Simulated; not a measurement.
All cells below were computed with r2SCAN (plane-wave PAW, no spin polarisation, atoms fixed as given).

Question: Rank them by the largest force on an atom, smallest first.
A.
Na3P (500 eV, 8×8×4 mesh on the cell that ran, as a rule the primitive one, fermi-dirac 0.1149 eV)
Space group P6_3/mmc (No. 194). a = 5.053 Å, b = 5.053 Å, c = 8.920 Å, α = 90.00°, β = 90.00°, γ = 120.00°
```json
{"atom": "P", "site": "2c", "symmetry": "-6m2", "x": "0.3333", "y": "0.6667", "z": "0.2500"}
{"atom": "Na", "site": "2b", "symmetry": "-6m2", "x": "0.0000", "y": "0.0000", "z": "0.2500"}
{"atom": "Na", "site": "4f", "symmetry": "3m.", "x": "0.3333", "y": "0.6667", "z": "0.5830"}
```
B.
Rb2ThF6 (500 eV, 5×5×7 mesh on the cell that ran, as a rule the primitive one, fermi-dirac 0.1 eV)
```
F Rb Th
1.0
     3.42176    5.92666    0.00000
    -3.42176    5.92666    0.00000
     0.00000    0.00000    3.82638
F Rb Th
6 2 1
Direct
  0.22000 0.78000 0.50000
  0.78000 0.00000 0.50000
  0.00000 0.22000 0.50000
  0.64000 0.36000 0.00000
  0.36000 0.00000 0.00000
  0.00000 0.64000 0.00000
  0.33330 0.33340 0.50000
  0.66670 0.66660 0.50000
  0.00000 0.00000 0.00000
```
C.
TiTe (500 eV, 10×10×5 mesh on the cell that ran, as a rule the primitive one, fermi-dirac 0.1 eV)
Space group P6_3/mmc (No. 194). a = 3.892 Å, b = 3.892 Å, c = 6.486 Å, α = 90.00°, β = 90.00°, γ = 120.00°
```json
{"atom": "Ti", "site": "2a", "symmetry": "-3m.", "x": "0.0000", "y": "0.0000", "z": "0.5000"}
{"atom": "Te", "site": "2d", "symmetry": "-6m2", "x": "0.3333", "y": "0.6667", "z": "0.7500"}
```

Answer: C (0.00 eV/Å), A (0.12 eV/Å), B (1.27 eV/Å).

Origins: Rb2ThF6, a database entry at a rescaled volume; Na3P, a known structure type with other elements, at an estimated volume; TiTe, a database entry at a rescaled volume.

Cost: 3 timed runs behind this (inputs of 4 to 9 atoms) took 49 s to 2 min of wall time each, on one thread (processor not recorded). The program was a development build.
